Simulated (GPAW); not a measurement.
# TiSeS (P3m1) in GPAW: convergence with bands over the usual count

Aim: find how far bands over the usual count must go before the results for TiSeS settle, at PBEsol. This setting moves, with any that are tied to it; all else stays.

Program: GPAW 26.7.0. These are calculated values, not measurements. Logs are shortened: lines on timing, memory, paths and dates and some standing lists are left out, and cuts for length are marked. The log counts tension as positive stress, the text compression.

## 1. Starting point

It takes space group P3m1 (No. 156, trigonal). Conventional cell: a = 3.488 Å, b = 3.488 Å, c = 6.182 Å, α = 90.00°, β = 90.00°, γ = 120.00°. Around Se (site symmetry 3m) lie 3 Ti at 2.57 Å. Around Ti (site symmetry 3m) lie 3 S at 2.41 Å and 3 Se at 2.57 Å. S (site symmetry 3m) is surrounded by 3 Ti at 2.41 Å.

The cell comes from a database or a generator and needn't be the stable form of this composition.

## 2. With bands over the usual count 0.72

The input, run.py:

```python
from ase.dft.bandgap import bandgap
from ase.io import read, write
from ase.units import GPa
from gpaw import GPAW, PW, setup_paths

setup_paths.insert(0, '.')

atoms = read('POSCAR')

calc = GPAW(mode=PW(600),
            xc='PBEsol',
            kpts={'size': (7, 7, 4), 'gamma': True},
            occupations={'name': 'fermi-dirac', 'width': 0.05},
            nbands=17,
            convergence={'density': 1e-05, 'energy': 1e-05},
            maxiter=100,
            txt='gpaw.txt')
atoms.calc = calc
energy = atoms.get_potential_energy()
forces = atoms.get_forces()
stress = atoms.get_stress()
calc.write('gs.gpw')
write('result.traj', atoms)
print(f'Energy: {energy:.6f} eV')
print('Forces (eV/A):')
print(forces.round(4))
print('Stress (GPa):', (stress / GPa).round(3))
print('Fermi level:', round(calc.get_fermi_level(), 4), 'eV')
print(f'Gap: {bandgap(calc)[0]:.4f} eV, direct: {bandgap(calc, direct=True)[0]:.4f} eV')
```

The input, POSCAR:

```
TiSeS
1.0
    3.4882679803      0.0000000000      0.0000000000
   -1.7441339901      3.0209286861      0.0000000000
    0.0000000000      0.0000000000      6.1818937500
Se Ti S
1 1 1
Direct
    0.6666666667      0.3333333333      0.2432106800
    0.3333333333      0.6666666667      0.9859768000
    0.0000000000      0.0000000000      0.7708135100
```

Potentials or basis: PAW data sets generated in the run's folder for this functional, pw.

Launch:

```console
$ gpaw-setup -f PBEsol S Se Ti
$ OMP_NUM_THREADS=1 python run.py
```

Wall time 12 s (1 thread of Intel Xeon Platinum 8488C (Sapphire Rapids), shared host); peak memory 0.18 GiB.

Results:

| Item | Value |
| --- | --- |
| Free energy | -19.0767 eV |
| Pressure | -2.8 GPa |
| Largest force | 0.151 eV/Å |
| Band gap on the k mesh | none (metal or under the smearing width) |

## 3. With bands over the usual count 0.8

run.py, as its differences from that of step 2:

```diff
@@ -13,3 +13,3 @@
             occupations={'name': 'fermi-dirac', 'width': 0.05},
-            nbands=17,
+            nbands=19,
             convergence={'density': 1e-05, 'energy': 1e-05},
```

POSCAR is that of step 2.

Potentials or basis: PAW data sets generated in the run's folder for this functional, pw.

Launch:

```console
$ gpaw-setup -f PBEsol S Se Ti
$ OMP_NUM_THREADS=1 python run.py
```

Run time: 15 s. Hardware: 1 thread of Intel Xeon Platinum 8488C (Sapphire Rapids), shared host; peak memory 0.18 GiB.

It converged, with:

```yaml
Free_energy: -19.0767 eV
Pressure: -2.8 GPa
Largest_force: 0.151 eV/Å
Band_gap_on_the_k_mesh: none (metal or under the smearing width)
```

## 4. With bands over the usual count 0.9

run.py, as its differences from that of step 3:

```diff
@@ -13,3 +13,3 @@
             occupations={'name': 'fermi-dirac', 'width': 0.05},
-            nbands=19,
+            nbands=22,
             convergence={'density': 1e-05, 'energy': 1e-05},
```

POSCAR is that of step 3.

Launch:

```console
$ gpaw-setup -f PBEsol S Se Ti
$ OMP_NUM_THREADS=1 python run.py
```

Wall time 16 s (1 thread of Intel Xeon Platinum 8488C (Sapphire Rapids), shared host); peak memory 0.19 GiB.

Results (log left out):

```yaml
Free_energy: -19.0767 eV
Pressure: -2.8 GPa
Largest_force: 0.151 eV/Å
Band_gap_on_the_k_mesh: none (metal or under the smearing width)
```

## 5. With bands over the usual count 1

run.py, as its differences from that of step 4:

```diff
@@ -13,3 +13,3 @@
             occupations={'name': 'fermi-dirac', 'width': 0.05},
-            nbands=22,
+            nbands=24,
             convergence={'density': 1e-05, 'energy': 1e-05},
```

POSCAR is that of step 4.

Launch:

```console
$ gpaw-setup -f PBEsol S Se Ti
$ OMP_NUM_THREADS=1 python run.py
```

Run time: 17 s. Hardware: 1 thread of Intel Xeon Platinum 8488C (Sapphire Rapids), shared host; peak memory 0.19 GiB.

It converged, with:

| Property | Result |
| --- | --- |
| Free energy | -19.0767 eV |
| Pressure | -2.8 GPa |
| Largest force | 0.151 eV/Å |
| Band gap on the k mesh | none (metal or under the smearing width) |

## 6. With bands over the usual count 1.3

run.py, as its differences from that of step 5:

```diff
@@ -13,3 +13,3 @@
             occupations={'name': 'fermi-dirac', 'width': 0.05},
-            nbands=24,
+            nbands=31,
             convergence={'density': 1e-05, 'energy': 1e-05},
```

POSCAR is that of step 5.

Potentials or basis: PAW data sets generated in the run's folder for this functional, pw.

Launch:

```console
$ gpaw-setup -f PBEsol S Se Ti
$ OMP_NUM_THREADS=1 python run.py
```

It took 25 s on 1 thread of Intel Xeon Platinum 8488C (Sapphire Rapids), shared host; peak memory 0.2 GiB.

Results (log left out):

- Free energy: -19.0767 eV
- Pressure: -2.8 GPa
- Largest force: 0.151 eV/Å
- Band gap on the k mesh: none (metal or under the smearing width)

## 7. With bands over the usual count 1.7

run.py, as its differences from that of step 6:

```diff
@@ -13,3 +13,3 @@
             occupations={'name': 'fermi-dirac', 'width': 0.05},
-            nbands=31,
+            nbands=40,
             convergence={'density': 1e-05, 'energy': 1e-05},
```

POSCAR is that of step 6.

Launch:

```console
$ gpaw-setup -f PBEsol S Se Ti
$ OMP_NUM_THREADS=1 python run.py
```

Run time: 25 s. Hardware: 1 thread of Intel Xeon Platinum 8488C (Sapphire Rapids), shared host; peak memory 0.2 GiB.

It converged, with:

```yaml
Free_energy: -19.0767 eV
Pressure: -2.8 GPa
Largest_force: 0.151 eV/Å
Band_gap_on_the_k_mesh: none (metal or under the smearing width)
```

## 8. With bands over the usual count 2.5

run.py, as its differences from that of step 7:

```diff
@@ -13,3 +13,3 @@
             occupations={'name': 'fermi-dirac', 'width': 0.05},
-            nbands=40,
+            nbands=59,
             convergence={'density': 1e-05, 'energy': 1e-05},
```

POSCAR is that of step 7.

Potentials or basis: PAW data sets generated in the run's folder for this functional, pw.

Launch:

```console
$ gpaw-setup -f PBEsol S Se Ti
$ OMP_NUM_THREADS=1 python run.py
```

gpaw.txt:

```text
__  _  _
 | _ |_)|_||  |
 |__||  | ||/\| - 26.7.0

Input parameters:
  mode=PW(ecut=600.0),
  convergence={'density': 1e-05, 'energy': 1e-05},
  kpts=MonkhorstPack(size=(7, 7, 4), gamma=True),
  maxiter=100,
  nbands=59,
  occupations=Occupations(name='fermi-dirac', width=0.05),
  xc=XC(name='PBEsol')

Diagonalizing LCAO Hamiltonian
Converting LCAO to pw mode

         Ti

       S

            Se

Atoms  # Å, Bohr magnetons
|   | symbol |         x |        y |        z |    initial magnetic moments |
|---|--------|-----------|----------|----------|-----------------------------|
| 0 |     Se |  1.744134 | 1.006976 | 1.503503 | ( 0.0000,  0.0000,  0.0000) |
| 1 |     Ti | -0.000000 | 2.013952 | 6.095204 | ( 0.0000,  0.0000,  0.0000) |
| 2 |      S |  0.000000 | 0.000000 | 4.765087 | ( 0.0000,  0.0000,  0.0000) |

Unit cell  # Å
| periodic |         x |        y |        z |  lengths |     angles |
|----------|-----------|----------|----------|----------|------------|
|      yes |  3.488268 | 0.000000 | 0.000000 | 3.488268 |  90.000000 |
|      yes | -1.744134 | 3.020929 | 0.000000 | 3.488268 |  90.000000 |
|      yes |  0.000000 | 0.000000 | 6.181894 | 6.181894 | 120.000000 |

Number of symmetries: 6
Symmetry operations  # r_c * U_cc + t_c -> r_c
|   | kind |            matrix            |
|---|------|------------------------------|
| 0 |  σ   |  1, 1, 0,  0,-1, 0,  0, 0, 1 |
| 1 |  E   |  1, 0, 0,  0, 1, 0,  0, 0, 1 |
| 2 |  C3  |  0, 1, 0, -1,-1, 0,  0, 0, 1 |
| 3 |  σ   |  0,-1, 0, -1, 0, 0,  0, 0, 1 |
| 4 |  σ   | -1, 0, 0,  1, 1, 0,  0, 0, 1 |
| 5 |  C3  | -1,-1, 0,  1, 0, 0,  0, 0, 1 |

BZ-sampling:
  Number of BZ points: 196
  Number of IBZ points: 28

  Monkhorst-Pack size: [7, 7, 4]
  Monkhorst-Pack shift: [0.0, 0.0, 0.125]

K-points  # in reciprocal-cell coordinates
|     |                                coordinates |     weight |
|-----|--------------------------------------------|------------|
|   0 | (  0.00000000,   0.00000000,   0.00000000) | 0.00510204 |
|   1 | (  0.00000000,   0.00000000,   0.25000000) | 0.01020408 |
|   2 | (  0.00000000,   0.00000000,   0.50000000) | 0.00510204 |
|   3 | (  0.14285714,   0.00000000,  -0.25000000) | 0.03061224 |
|   4 | (  0.14285714,   0.00000000,   0.00000000) | 0.03061224 |
|   5 | (  0.14285714,   0.00000000,   0.25000000) | 0.03061224 |
|   6 | (  0.14285714,   0.00000000,   0.50000000) | 0.03061224 |
|   7 | (  0.28571429,  -0.14285714,   0.00000000) | 0.03061224 |
|   8 | (  0.28571429,  -0.14285714,   0.25000000) | 0.06122449 |
|   9 | (  0.28571429,  -0.14285714,   0.50000000) | 0.03061224 |
| ... |                                            |            |
|  27 | (  0.42857143,   0.42857143,   0.50000000) | 0.03061224 |

Plane wave coefficients: 2189
Cutoff: 600.0 eV

Spin-components: 1 (collinear spins)
Bands:           59
Projectors:      16
Spin-degeneracy: 2
Datatype:        complex128

Parallelization:
  kpt:    1
  domain: 1
  band:   1

Density:
  Valence electrons: 24.0
  Components: 1
  Grid points: [20 20 35]
  Charge: 0.0  # |e|

Potential:
  Grid points: [20 20 35]

species:
  Se:
    name:    Selenium
    Z:       34.0
    valence: 6
    core:    28
    charge:  0.0  # [|e|]
    compensation charges:
      type: gauss
      rc: 0.27  # [Å]
      lmax: 2
    cutoffs:
      filter: 1.77  # [Å]
      core: 2.67  # [Å]
    projectors
    | kind |    occ | energy [eV] | rcut [Å] |
    |------|--------|-------------|----------|
    |   4s |  2.000 |     -17.281 |    0.847 |
    |   4p |  4.000 |      -6.511 |    1.005 |
    |    s |        |       9.930 |    0.847 |
    |    p |        |      20.700 |    1.005 |
    |    d |        |       0.000 |    0.847 |

    Using partial waves for Se as LCAO basis

  Ti:
    name:    Titanium
    Z:       22.0
    valence: 12
    core:    10
    charge:  0.0  # [|e|]
    compensation charges:
      type: gauss
      rc: 0.38  # [Å]
      lmax: 2
    cutoffs:
      filter: 2.23  # [Å]
      core: 1.02  # [Å]
    projectors
    | kind |    occ | energy [eV] | rcut [Å] |
    |------|--------|-------------|----------|
    |   3s |  2.000 |     -62.441 |    1.270 |
    |   4s |  2.000 |      -4.477 |    1.270 |
    |   3p |  6.000 |     -38.776 |    1.058 |
    |   4p |  0.000 |      -1.449 |    1.058 |
    |   3d |  2.000 |      -4.275 |    1.058 |
    |    d |        |      22.937 |    1.058 |

    Using partial waves for Ti as LCAO basis

  S:
    name:    Sulfur
    Z:       16.0
    valence: 6
    core:    10
    charge:  0.0  # [|e|]
    compensation charges:
      type: gauss
      rc: 0.24  # [Å]
      lmax: 2
    cutoffs:
      filter: 1.77  # [Å]
      core: 1.66  # [Å]
    projectors
    | kind |    occ | energy [eV] | rcut [Å] |
    |------|--------|-------------|----------|
    |   3s |  2.000 |     -17.192 |    0.974 |
    |   3p |  4.000 |      -6.978 |    0.979 |
    |    s |        |      10.020 |    0.974 |
    |    p |        |      20.234 |    0.979 |
    |    d |        |       0.000 |    0.900 |

    Using partial waves for S as LCAO basis

Reference energy: -100096.278583  # eV

eigensolver:
  PPCG
  Converge bands: occupied
  niter=2

density mixing:
  MSR1-Mixer
  Pratt-step length: 0.05
  Maximum mixing coefficient: 0.75
  Old densities: 10
  SVD Regularization: 0.005
  Good broyden scale: 1.0
  Trust region scale: 1.0
  Backstep threshold: 4.0
  History deletion threshold: 6.0
  Fourier metric: weight=20.0, sigma=0.015

occupation numbers:
  Fermi-Dirac:
    width: 0.0500  # eV

poisson solver:
  ecut: 4800.0  # eV

xc functional:
  name: PBEsol with 2 nearest neighbor stencil

convergence criteria:
- Maximum integral of absolute [dens]ity change: 1e-05 electrons / valence electron
- Maximum [total energy] change in last 3 cyles: 1e-05 eV / valence electron
- Maximum integral of absolute [eigenst]ate change: 4e-08 eV^2 / valence electron
maximum number of iterations: 100

SCF iterations
|iter     | |      energy | eigst |  dens |
|---------|-|-------------|-------|-------|
|iter:   1| |  -19.318736 | +0.59 |       |
|iter:   2| |  -19.492906 | -1.39 | -1.13 |
|iter:   3| |  -19.127872 | -2.49 | -1.16 |
|iter:   4| |  -19.112409 | -3.30 | -1.45 |
|iter:   5| |  -19.082525 | -3.24 | -1.65 |
|iter:   6| |  -19.081737 | -4.23 | -1.88 |
|iter:   7| |  -19.073284 | -4.42 | -2.11 |
|iter:   8| |  -19.073250 | -6.39 | -3.12 |
|iter:   9| |  -19.073249c| -7.19 | -3.68 |
|iter:  10| |  -19.073249c| -7.63c| -4.51 |
|iter:  11| |  -19.073249c| -8.12c| -5.05c|

Converged in 11 steps
Energy contributions relative to reference atoms: (reference = -100096.278583)

Energy contributions:
  Kinetic:          18.222179
  Coulomb:         -20.747923
  Zero:              0.142376
  External:          0.000000
  Xc:              -16.686404
  Entropy:          -0.006951
  Spinorbit:         0.000000
  ----------------------------
  Free energy:     -19.076724
  Extrapolated:    -19.073249

dipole moment: (-5.732576, -9.604836, 17.729812)  # |e|*Ang

Fermi level: 5.379
Eigenvalues  # (at kpt = [0.000, 0.000, 0.000])
| band index |      eig [eV] | occ [0-2] |
|------------|---------------|-----------|
|          0 |       -52.062 |     2.000 |
|        ... |               |           |
|          2 |       -28.384 |     2.000 |
|          3 |       -28.384 |     2.000 |
|          4 |        -8.441 |     2.000 |
|          5 |        -7.076 |     2.000 |
|          6 |         0.212 |     2.000 |
|          7 |         2.582 |     2.000 |
[... 8 lines left out ...]
|         16 |         8.856 |     0.000 |
|         17 |        10.939 |     0.000 |
|        ... |               |           |
|         58 |        44.567 |     0.000 |

No gap
No difference between direct/indirect transitions

Forces  # eV/Ang
|        x |       y |        z |
|----------|---------|----------|
|  0.00000 | 0.00000 |  0.09694 |  # Se   0
| -0.00000 | 0.00000 | -0.15112 |  # Ti   1
|  0.00000 | 0.00000 |  0.05422 |  # S    2

Stress tensor  # eV/Ang^3
|         x |         y |        z |
|-----------|-----------|----------|
|  0.022833 | -0.000000 | 0.000000 |
| -0.000000 |  0.022833 | 0.000000 |
|  0.000000 |  0.000000 | 0.005909 |

# Writing to gs.gpw (mode='')
```

It took 39 s on 1 thread of Intel Xeon Platinum 8488C (Sapphire Rapids), shared host; peak memory 0.22 GiB.

What came out:

```yaml
Free_energy: -19.0767 eV
Pressure: -2.8 GPa
Largest_force: 0.151 eV/Å
Band_gap_on_the_k_mesh: none (metal or under the smearing width)
```

## 9. The series at a glance

```csv
bands over the usual count,"energy less the tightest run, at zero smearing (meV/atom)",SCF cycles,CPU time (s),peak memory (GiB)
0.72,0.00,12,12,0.18
0.8,0.00,12,15,0.18
0.9,0.00,12,16,0.19
1,0.00,12,17,0.19
1.3,0.00,11,25,0.2
1.7,0.00,11,25,0.2
2.5,0.00,11,39,0.22
```

Against the tightest run, the energy stays within 1 meV/atom from 0.72 on. The tightest run that finished is the yardstick and may itself not be fully converged.

Caveats: this functional lacks dispersion, which binds the layers, so the pressure and a relaxed spacing across them are unreliable.
